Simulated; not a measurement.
TaS2:

```
CELL_PARAMETERS angstrom
3.35000 0.00000 0.00000
-1.67500 2.90119 0.00000
0.00000 0.00000 5.86000
ATOMIC_POSITIONS crystal
Ta 0.00000 0.00000 0.00000
S 0.66667 0.33333 0.75000
S 0.33333 0.66667 0.25000
```

```yaml
Program: an electronic-structure code
Task: relaxation of cell and atoms
Functional: RPBE
Dispersion: D3(BJ)
Potentials_or_basis: built-in PAW
Cutoff: "420 eV (not typed: the program's choice for these potentials)"
k_mesh: 9 × 9 × 5
Occupations: fermi-dirac, width 0.05 eV
Spin: no spin polarisation
```

At the start: volume 18.98 Å³/atom.

Task: Where does the relaxation end?

Result: It ends after 7 steps and the volume is 14.90 Å³/atom (-21.5 %); space group P-3m1 (No. 164, to 0.05 Å).

Step by step:
```csv
step,energy change (eV),largest force (eV/Å),volume (Å³)
1,0.0000,0.8832,56.95
2,-0.4282,0.0649,51.05
3,-0.5798,0.1889,46.53
4,-0.6233,0.0796,44.34
5,-0.6248,0.0010,44.72
6,-0.6249,0.0041,44.70
7,-0.6235,0.0044,44.70
```

Final structure:
```cif
data_structure
_symmetry_space_group_name_H-M 'P 1'
_symmetry_Int_Tables_number 1
_cell_length_a 3.1235
_cell_length_b 3.1235
_cell_length_c 5.2907
_cell_angle_alpha 90.000
_cell_angle_beta 90.000
_cell_angle_gamma 120.000
_cell_volume 44.70
loop_
_atom_site_label
_atom_site_type_symbol
_atom_site_fract_x
_atom_site_fract_y
_atom_site_fract_z
_atom_site_occupancy
Ta1 Ta 0.00000 0.00000 0.00000 1
S1 S 0.66667 0.33333 0.69839 1
S2 S 0.33333 0.66667 0.30161 1
```

Caveat: the volume moved by over 15 %; the plane-wave basis is chosen anew once the cell has moved, so the energies of steps on either side of that aren't comparable; the volume moved by -22 % from the deposited cell, more than functionals usually miss; the PAW data sets come from PBE, with cores solved anew for the run's functional, which leaves a small shift of forces and pressure.

Cost: the RPBE+D3(BJ) cell relaxation behind this (3 atoms in its input) took 14 s on 2 threads of Intel Xeon at 2.7 GHz, with a peak memory of 0.4 GiB. Launch command: `dft run input.yaml --threads 2 --pin off --max-ram 5632MiB --backend cpu --events-out ev --progress --plain --runs-dir out`. The host was shared, and the program was a development build.
